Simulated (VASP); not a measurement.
Write an ASE script for VASP 6.6.1 that does the following.

```
Task                   : band structure
Functional             : AM05
Dispersion             : D4
Potentials or basis    : VASP PAW PBE potentials, release 64 (Al_GW, O_GW)
Cutoff                 : 600 eV
k mesh                 : 10 × 10 × 4
Occupations            : fermi-dirac, width 0.02 eV
Spin                   : no spin polarisation
Further INCAR settings : ALGO = Normal; EDIFF = 1.00e-06; ISYM = 0
```

The structure of Al2O3 lies in Al2O3.xyz:

```xyz
5
Lattice="3.0174825440 0.0000000000 0.0000000000 -1.5087412720 2.6132165386 0.0000000000 0.0000000000 0.0000000000 7.5746360022" Properties=species:S:1:pos:R:3 pbc="T T T"
Al    -0.0892676948     -0.0401886571      5.4286810257
Al     0.0758640374      0.1039720464      2.0816690408
O     -0.0387248622     -0.0471450396      3.8592164460
O      1.5963493514      0.7942741008      6.1712528915
O     -0.0696570758      1.6320242852      1.6201010213
```

The cell comes from a database or a generator and needn't be the stable form of this composition.

The cell isn't the ideal one: atoms moved at random, drawn with an rms of 0.15 Å.

The input as run:

run.py

```python
from ase.calculators.vasp import Vasp
from ase.dft.bandgap import bandgap
from ase.io import read

atoms = read('Al2O3.xyz')
calc = Vasp(
    directory='calc',
    xc='am05',
    pp='PBE',
    setups='gw',
    prec='Accurate',
    encut=600,
    ediff=1e-06,
    ismear=-1,
    sigma=0.02,
    lreal=False,
    lasph=True,
    nelm=100,
    algo='Normal',
    isif=2,
    lwave=False,
    lcharg=True,
    ivdw=13,
    nelmin=8,
    kpts=[10, 10, 4],
    gamma=True,
)
atoms.calc = calc

print('energy (eV):', atoms.get_potential_energy())
print('free energy (eV):', atoms.get_potential_energy(force_consistent=True))
efermi = calc.get_fermi_level()
print('Fermi level (eV):', efermi)
path = atoms.cell.bandpath(npoints=60, eps=1e-4)
print('path:', path.path)
calc.set(kpts=path.kpts, reciprocal=True, icharg=11, isym=0, lcharg=False)
calc.calculate(atoms)
print('gap on the path (eV):', bandgap(calc, efermi=efermi)[0])
print('direct gap on the path (eV):', bandgap(calc, efermi=efermi, direct=True)[0])
```

Potentials or basis: VASP PAW PBE potentials, release 64 (Al_GW, O_GW).

Command:

```console
$ python run.py
```

Results of the run:

The band gap along the path is 2.31 eV, direct. The dispersion energy per atom is -0.114 eV.

Caveat: the log is that of the step along the path at fixed density, whose energy, stress, charges and moments have no meaning.

Wall time 2.6 min on 1 thread of Intel(R) Xeon(R) Platinum 8488C (Sapphire Rapids) (shared host), peak memory 0.21 GiB.
